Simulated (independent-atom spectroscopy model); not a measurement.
## Neutron scattering length density of CaH₂Pd

Material: CaH₂Pd, density 5.132 g/cm³ (from a DFT-relaxed cell). Calculated from tabulated bound coherent scattering lengths (real part) and cross sections, with absorption scaled as 1/v; nuclear scattering only.

Input settings:

```yaml
task: "neutron"
elements: ["Ca", "H", "Pd"]
counts: [1, 2, 1]
density: 5.132   # g/cm^3
wavelength: 2.5   # A
hydrogen: "natural"
```

Wavelength 2.5 Å, hydrogen as the natural mixture.

| Item | Value |
| --- | --- |
| Scattering length density | 0.651 × 10⁻⁶ Å⁻² |
| Critical q | 0.00572 Å⁻¹ |
| Absorption coefficient | 0.231 cm⁻¹ |
| Incoherent coefficient | 3.34 cm⁻¹ |
| N × coherent cross section (no crystal structure) | 0.222 cm⁻¹ |
| 1/e length, absorption and incoherent | 2.80 mm |
| X-ray scattering length density at Cu Kα (rₑNΣf₁, Henke) | 40.2 × 10⁻⁶ Å⁻² |
